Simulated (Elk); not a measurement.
**TbCd: computed DOS**

```cif
data_structure
_symmetry_space_group_name_H-M 'Pm-3m'
_symmetry_Int_Tables_number 221
_cell_length_a 3.7340
_cell_length_b 3.7340
_cell_length_c 3.7340
_cell_angle_alpha 90.000
_cell_angle_beta 90.000
_cell_angle_gamma 90.000
_cell_volume 52.06
loop_
_atom_site_label
_atom_site_type_symbol
_atom_site_symmetry_multiplicity
_atom_site_Wyckoff_symbol
_atom_site_fract_x
_atom_site_fract_y
_atom_site_fract_z
_atom_site_occupancy
Tb1 Tb 1 a 0.00000 0.00000 0.00000 1
Cd1 Cd 1 b 0.50000 0.50000 0.50000 1
```

The runs use the primitive cell with vectors (3.734, 0.000, 0.000), (0.000, 3.734, 0.000), (0.000, 0.000, 3.734) Å, to which the k mesh refers.

The cell comes from COD entry 1524580, which wasn't checked; take it as a given geometry.

Where the f shell is localised, expect the real compound to differ from this run without U.

Runs of this kind can end on a higher state of the open shell or of the magnetic order, so this needn't be the ground state of the method.

No spin–orbit coupling, which matters for the heavy atoms here.

Theory: Elk 11.2.3 with local patches, DFT, PBE, all-electron APW+lo, Dirac cores, scalar-relativistic bands.

The runs use a Γ-centred 9×9×9 k mesh, Fermi–Dirac smearing of 0.0816 eV, R·Kmax = 8 on the mean sphere radius, lmax = 10, spin-polarised from start moments Tb1 up, ending with a cell moment of 6.04 μB; no run of a second program bears this one out, and levels, gaps and moments can depend on Elk's basis and start.

States per eV and cell, averaged over 0.4 eV, from -9.0 to 6.6 eV, with energies (bin centres) from the Fermi level; empty bins are left out. The partial columns, the largest 3 alone, are parts inside the muffin-tin spheres by angular momentum, or the part between the spheres (interstitial), summed over atoms of an element and both spins.

| E (eV) | spin-up | spin-down | Tb f | Cd d | interstitial |
| --- | --- | --- | --- | --- | --- |
| -8.9 | 3.90 | 3.60 | 0.01 | 7.07 | 0.37 |
| -8.5 | 8.10 | 8.28 | 0.01 | 15.54 | 0.74 |
| -8.1 | 0.98 | 1.09 | 0.00 | 1.99 | 0.07 |
| -7.0 | 0.01 | 0.00 | 0.00 | 0.00 | 0.01 |
| -6.6 | 0.06 | 0.02 | 0.00 | 0.00 | 0.04 |
| -6.2 | 0.10 | 0.07 | 0.00 | 0.00 | 0.09 |
| -5.8 | 0.14 | 0.11 | 0.00 | 0.00 | 0.13 |
| -5.4 | 0.18 | 0.14 | 0.00 | 0.00 | 0.17 |
| -5.0 | 0.23 | 0.18 | 0.01 | 0.00 | 0.22 |
| -4.7 | 0.40 | 0.23 | 0.10 | 0.01 | 0.28 |
| -4.3 | 4.91 | 0.33 | 4.46 | 0.01 | 0.41 |
| -3.9 | 9.37 | 0.55 | 8.76 | 0.03 | 0.59 |
| -3.5 | 5.04 | 0.55 | 4.58 | 0.02 | 0.49 |
| -3.1 | 0.22 | 0.26 | 0.04 | 0.01 | 0.21 |
| -2.7 | 0.18 | 0.13 | 0.01 | 0.00 | 0.15 |
| -2.3 | 0.20 | 0.15 | 0.01 | 0.01 | 0.19 |
| -2.0 | 0.28 | 0.19 | 0.01 | 0.01 | 0.26 |
| -1.6 | 0.64 | 0.30 | 0.02 | 0.02 | 0.51 |
| -1.2 | 0.87 | 0.77 | 0.06 | 0.03 | 0.87 |
| -0.8 | 0.59 | 0.96 | 0.15 | 0.03 | 0.76 |
| -0.4 | 0.64 | 1.36 | 0.81 | 0.03 | 0.64 |
| 0.0 | 1.16 | 5.08 | 4.57 | 0.05 | 0.87 |
| 0.4 | 0.69 | 7.87 | 7.06 | 0.03 | 0.77 |
| 0.7 | 0.44 | 5.79 | 4.64 | 0.04 | 0.78 |
| 1.1 | 1.10 | 0.89 | 0.36 | 0.04 | 0.71 |
| 1.5 | 1.02 | 0.39 | 0.03 | 0.03 | 0.57 |
| 1.9 | 1.06 | 1.15 | 0.08 | 0.04 | 0.86 |
| 2.3 | 0.84 | 1.19 | 0.09 | 0.05 | 0.77 |
| 2.7 | 0.94 | 1.04 | 0.06 | 0.06 | 0.73 |
| 3.1 | 1.16 | 0.70 | 0.03 | 0.07 | 0.65 |
| 3.4 | 0.69 | 0.82 | 0.03 | 0.06 | 0.51 |
| 3.8 | 0.56 | 1.12 | 0.03 | 0.07 | 0.55 |
| 4.2 | 0.43 | 0.71 | 0.02 | 0.04 | 0.37 |
| 4.6 | 0.42 | 0.61 | 0.02 | 0.03 | 0.32 |
| 5.0 | 0.82 | 0.52 | 0.02 | 0.03 | 0.38 |
| 5.4 | 0.92 | 0.39 | 0.02 | 0.01 | 0.33 |
| 5.8 | 0.65 | 0.51 | 0.02 | 0.02 | 0.30 |
| 6.1 | 0.93 | 0.93 | 0.03 | 0.03 | 0.47 |
| 6.5 | 0.64 | 0.81 | 0.02 | 0.03 | 0.39 |

Which of the resolved shells contributes most within 0.3 eV of the Fermi level?

Tb f, with 77 % of all states there; Tb d follows with 7 %.

Where is the centre of the filled Tb f states between -15 eV and the top of the filled states?

-3.31 eV from the Fermi level.

Timing: the Elk run behind this (2 atoms in its input) took 6.2 min of wall time on one thread of Arm Neoverse N1. Command: `OMP_NUM_THREADS=1 elk`. The host was shared with other jobs, which can slow a run.
